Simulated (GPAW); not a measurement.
# CdO (Monteponite) (Fm-3m) in GPAW: notebook, part 2 of 2

GPAW 26.7.0. Earlier steps stand in the parts before.

### 4 Band structure, vdW-DF2, spin-orbit coupling, no magnetisation

run.py reads:

```python
import numpy as np
from ase.dft.bandgap import bandgap
from ase.io import write
from ase.spacegroup import crystal
from gpaw import GPAW, PW
from gpaw.spinorbit import soc_eigenstates

# Cd 4a
# O 4b
atoms = crystal(['Cd', 'O'],
                basis=[[0.0, 0.0, 0.0],
                       [0.5, 0.0, 0.0]],
                spacegroup=225, setting=1,  # Fm-3m
                cellpar=[4.699, 4.699, 4.699, 90.0, 90.0, 90.0],
                primitive_cell=True)

calc = GPAW(mode=PW(800),
            xc={'name': 'vdW-DF2', 'backend': 'libvdwxc'},
            kpts={'size': (8, 8, 8), 'gamma': True},
            occupations={'name': 'fermi-dirac', 'width': 0.05},
            nbands=18,
            convergence={'density': 1e-05, 'energy': 1e-05},
            maxiter=150,
            txt='gpaw.txt')
atoms.calc = calc
energy = atoms.get_potential_energy()
forces = atoms.get_forces()
calc.write('gs.gpw')
write('result.traj', atoms)
print(f'Energy: {energy:.6f} eV')
print('Forces (eV/A):')
print(forces.round(4))
print('Fermi level:', round(calc.get_fermi_level(), 4), 'eV')
print(f'Gap: {bandgap(calc)[0]:.4f} eV, direct: {bandgap(calc, direct=True)[0]:.4f} eV')

path = atoms.cell.bandpath('GXWKGLUWLK,UX', npoints=60, eps=1e-4)
bs_calc = calc.fixed_density(kpts=path, symmetry='off', nbands=27,
                             convergence={'bands': 'CBM+6.0', 'eigenstates': 1e-6}, txt='bands.txt')
bs = bs_calc.band_structure()
bs.write('bs.json')
print(f'Gap on the path: {bandgap(bs_calc)[0]:.4f} eV')

soc = soc_eigenstates(bs_calc, theta=54.7, phi=45)
np.savetxt('soc_bands.dat', soc.eigenvalues(), fmt='%.4f')
mesh = soc_eigenstates('gs.gpw', theta=54.7, phi=45)
np.savetxt('soc_mesh.dat', mesh.eigenvalues(), fmt='%.4f')
print('Fermi level with spin-orbit coupling:', round(mesh.fermi_level, 4), 'eV')
```

Potentials or basis: GPAW PAW data sets (gpaw-data 1.2.1), pw.

The run is started by

```console
$ OMP_NUM_THREADS=1 python run.py
```

gpaw.txt:

```text
__  _  _
 | _ |_)|_||  |
 |__||  | ||/\| - 26.7.0

Input parameters:
  mode=PW(ecut=800.0),
  convergence={'density': 1e-05, 'energy': 1e-05},
  kpts=MonkhorstPack(size=(8, 8, 8), gamma=True),
  maxiter=150,
  nbands=18,
  occupations=Occupations(name='fermi-dirac', width=0.05),
  xc=XC(name='vdW-DF2', backend='libvdwxc')

Diagonalizing LCAO Hamiltonian
Converting LCAO to pw mode

               O

       Cd

Atoms  # Å, Bohr magnetons
|   | symbol |        x |        y |        z |    initial magnetic moments |
|---|--------|----------|----------|----------|-----------------------------|
| 0 |     Cd | 0.000000 | 0.000000 | 0.000000 | ( 0.0000,  0.0000,  0.0000) |
| 1 |      O | 2.349500 | 2.349500 | 2.349500 | ( 0.0000,  0.0000,  0.0000) |

Unit cell  # Å
| periodic |        x |        y |        z |  lengths |    angles |
|----------|----------|----------|----------|----------|-----------|
|      yes | 0.000000 | 2.349500 | 2.349500 | 3.322695 | 60.000000 |
|      yes | 2.349500 | 0.000000 | 2.349500 | 3.322695 | 60.000000 |
|      yes | 2.349500 | 2.349500 | 0.000000 | 3.322695 | 60.000000 |

Number of symmetries: 48
Symmetry operations  # r_c * U_cc + t_c -> r_c
|    | kind |            matrix            |
|----|------|------------------------------|
|  0 |  σ   |  1, 0, 0,  1, 0,-1,  1,-1, 0 |
|  1 |  C2  |  1, 0, 0,  1,-1, 0,  1, 0,-1 |
|  2 |  E   |  1, 0, 0,  0, 1, 0,  0, 0, 1 |
|  3 |  σ   |  1, 0, 0,  0, 0, 1,  0, 1, 0 |
|  4 |  C4  |  1, 0,-1,  1, 0, 0,  1,-1, 0 |
|  5 |  S6  |  1, 0,-1,  1,-1, 0,  1, 0, 0 |
|  6 |  σ   |  1, 0,-1,  0, 1,-1,  0, 0,-1 |
|  7 |  C3  |  1, 0,-1,  0, 0,-1,  0, 1,-1 |
|  8 |  S6  |  1,-1, 0,  1, 0, 0,  1, 0,-1 |
|  9 |  C4  |  1,-1, 0,  1, 0,-1,  1, 0, 0 |
| 10 |  C3  |  1,-1, 0,  0,-1, 1,  0,-1, 0 |
| 11 |  σ   |  1,-1, 0,  0,-1, 0,  0,-1, 1 |
| 12 |  σ   |  0, 1, 0,  1, 0, 0,  0, 0, 1 |
| 13 |  C4  |  0, 1, 0,  0, 1,-1, -1, 1, 0 |
| 14 |  C3  |  0, 1, 0,  0, 0, 1,  1, 0, 0 |
| 15 |  S6  |  0, 1, 0, -1, 1, 0,  0, 1,-1 |
| 16 |  C2  |  0, 1,-1,  1, 0,-1,  0, 0,-1 |
| 17 |  σ   |  0, 1,-1,  0, 1, 0, -1, 1, 0 |
| 18 |  S4  |  0, 1,-1,  0, 0,-1,  1, 0,-1 |
| 19 |  C4  |  0, 1,-1, -1, 1, 0,  0, 1, 0 |
| 20 |  C3  |  0, 0, 1,  1, 0, 0,  0, 1, 0 |
| 21 |  σ   |  0, 0, 1,  0, 1, 0,  1, 0, 0 |
| 22 |  S6  |  0, 0, 1,  0,-1, 1, -1, 0, 1 |
| 23 |  C4  |  0, 0, 1, -1, 0, 1,  0,-1, 1 |
| 24 |  S4  |  0, 0,-1,  1, 0,-1,  0, 1,-1 |
| 25 |  C3  |  0, 0,-1,  0, 1,-1,  1, 0,-1 |
| 26 |  C2  |  0, 0,-1,  0,-1, 0, -1, 0, 0 |
| 27 |  S6  |  0, 0,-1, -1, 0, 0,  0,-1, 0 |
| 28 |  S4  |  0,-1, 1,  1,-1, 0,  0,-1, 0 |
| 29 |  C4  |  0,-1, 1,  0, 0, 1, -1, 0, 1 |
[... 93 lines left out ...]
    Z:       8.0
    valence: 6
    core:    2
    charge:  0.0  # [|e|]
    compensation charges:
      type: gauss
      rc: 0.21  # [Å]
      lmax: 2
    cutoffs:
      filter: 1.17  # [Å]
      core: 0.83  # [Å]
    projectors
    | kind |    occ | energy [eV] | rcut [Å] |
    |------|--------|-------------|----------|
    |   2s |  2.000 |     -23.961 |    0.688 |
    |   2p |  4.000 |      -9.029 |    0.598 |
    |    s |        |       3.251 |    0.688 |
    |    p |        |      18.182 |    0.598 |
    |    d |        |       0.000 |    0.619 |

    Using partial waves for O as LCAO basis

Reference energy: -154213.970638  # eV

eigensolver:
  PPCG
  Converge bands: occupied
  niter=2

density mixing:
  MSR1-Mixer
  Pratt-step length: 0.05
  Maximum mixing coefficient: 0.75
  Old densities: 10
  SVD Regularization: 0.005
  Good broyden scale: 1.0
  Trust region scale: 1.0
  Backstep threshold: 4.0
  History deletion threshold: 6.0
  Fourier metric: weight=20.0, sigma=0.015

occupation numbers:
  Fermi-Dirac:
    width: 0.0500  # eV

poisson solver:
  ecut: 6400.0  # eV

xc functional:
  name: vdW-DF2 with libvdwxc
  Mode: serial
  Semilocal: GGA_X_RPW86+LDA_C_PW with 2 nearest neighbor stencil
  Local blocksize: 48 x 48 x 48
  PAW datasets: PBE

convergence criteria:
- Maximum integral of absolute [dens]ity change: 1e-05 electrons / valence electron
- Maximum [total energy] change in last 3 cyles: 1e-05 eV / valence electron
- Maximum integral of absolute [eigenst]ate change: 4e-08 eV^2 / valence electron
maximum number of iterations: 150

SCF iterations
|iter     | |      energy | eigst |  dens |
|---------|-|-------------|-------|-------|
|iter:   1| | -124.249972 | -0.48 |       |
|iter:   2| | -123.459070 | -2.09 | -0.89 |
|iter:   3| | -121.722385 | -0.84 | -0.95 |
|iter:   4| | -121.712034 | -2.96 | -1.52 |
|iter:   5| | -121.711604 | -2.99 | -1.76 |
|iter:   6| | -121.711811 | -4.54 | -2.83 |
|iter:   7| | -121.711883 | -5.54 | -3.23 |
|iter:   8| | -121.711885c| -6.89 | -4.00 |
|iter:   9| | -121.711885c| -8.02c| -4.74 |
|iter:  10| | -121.711885c| -8.39c| -5.14c|

Converged in 10 steps
Energy contributions relative to reference atoms: (reference = -154213.970638)

Energy contributions:
  Kinetic:          37.020878
  Coulomb:         -32.097377
  Zero:              0.005553
  External:          0.000000
  Xc:             -126.640472
  Entropy:          -0.000936
  Spinorbit:         0.000000
  ----------------------------
  Free energy:    -121.712353
  Extrapolated:   -121.711885

dipole moment: (-15.223354, -15.223354, -15.223354)  # |e|*Ang

Fermi level: 6.524
Eigenvalues  # (at kpt = [0.000, 0.000, 0.000])
| band index |      eig [eV] | occ [0-2] |
|------------|---------------|-----------|
|          0 |       -10.781 |     2.000 |
|        ... |               |           |
|          2 |        -0.406 |     2.000 |
|          3 |        -0.406 |     2.000 |
|          4 |        -0.112 |     2.000 |
|          5 |        -0.112 |     2.000 |
|          6 |         5.060 |     2.000 |
|          7 |         5.060 |     2.000 |
[... 8 lines left out ...]
|         16 |        24.411 |     0.000 |
|         17 |        30.047 |     0.000 |

No gap
No difference between direct/indirect transitions

Forces  # eV/Ang
|       x |       y |       z |
|---------|---------|---------|
| 0.00000 | 0.00000 | 0.00000 |  # Cd   0
| 0.00000 | 0.00000 | 0.00000 |  # O    1

# Writing to gs.gpw (mode='')
```

stdout:

```text
Energy: -121.711885 eV
Forces (eV/A):
[[0. 0. 0.]
 [0. 0. 0.]]
Fermi level: 6.5241 eV
Gap: 0.0000 eV, direct: 0.0000 eV
Gap on the path: 0.0000 eV
Fermi level with spin-orbit coupling: 6.5294 eV
```

bands.txt:

```text
Diagonalizing LCAO Hamiltonian
Converting LCAO to pw mode
convergence criteria:
- Maximum integral of absolute [eigenst]ate change: 1e-06 eV^2 / valence electron
maximum number of iterations: 150

SCF iterations
|iter     | |      energy | eigst |  dens |
[... 65 lines left out ...]
         [0.42857143, 0.42857143, 0.64285714],
         [0.41071429, 0.41071429, 0.67857143],
         [0.39285714, 0.39285714, 0.71428571],
         [0.375     , 0.375     , 0.75      ],
         [0.625     , 0.25      , 0.625     ],
         [0.59375   , 0.1875    , 0.59375   ],
         [0.5625    , 0.125     , 0.5625    ],
         [0.53125   , 0.0625    , 0.53125   ],
         [0.5       , 0.        , 0.5       ]])),
  maxiter=150,
  nbands=27,
  occupations=Occupations(name='fermi-dirac', width=0.05),
  symmetry=Symmetry(point_group=False, time_reversal=False),
  xc=XC(name='vdW-DF2', backend='libvdwxc')
```

What came out:

```yaml
Free_energy: -121.7124 eV
Band_gap_along_the_path: none (metal or under the smearing width)
```

Levels at the corners of the path, in eV from the Fermi level:
| point | band 15 | band 16 | band 17 | band 18 | band 19 | band 20 |
| --- | --- | --- | --- | --- | --- | --- |
| Γ | -1.45 | -1.45 | -1.45 | -1.45 | -0.33 | -0.33 |
| X | -2.43 | -2.43 | -2.35 | -2.35 | 3.75 | 3.75 |
| W | -3.02 | -3.02 | -1.98 | -1.98 | 5.80 | 5.80 |
| K | -2.95 | -2.95 | -1.37 | -1.37 | 5.27 | 5.27 |
| Γ | -1.45 | -1.45 | -1.45 | -1.45 | -0.33 | -0.33 |
| L | -0.16 | -0.16 | -0.13 | -0.13 | 4.66 | 4.66 |
| U | -2.95 | -2.95 | -1.37 | -1.37 | 5.27 | 5.27 |
| W | -3.02 | -3.02 | -1.98 | -1.98 | 5.80 | 5.80 |
| L | -0.16 | -0.16 | -0.13 | -0.13 | 4.66 | 4.66 |
| K | -2.95 | -2.95 | -1.37 | -1.37 | 5.27 | 5.27 |
| U | -2.95 | -2.95 | -1.37 | -1.37 | 5.27 | 5.27 |
| X | -2.43 | -2.43 | -2.35 | -2.35 | 3.75 | 3.75 |

Caveat: spin-orbit coupling was added after a scalar SCF, so levels and gaps hold it while energy, forces, pressure and moments don't; this program's spin-orbit splittings come out too wide for heavy elements; the PAW data sets were made with another functional, which shifts forces and pressure a little; this crystal is a semiconductor, whose small gap the functional closes, so the metal is an error of the method.
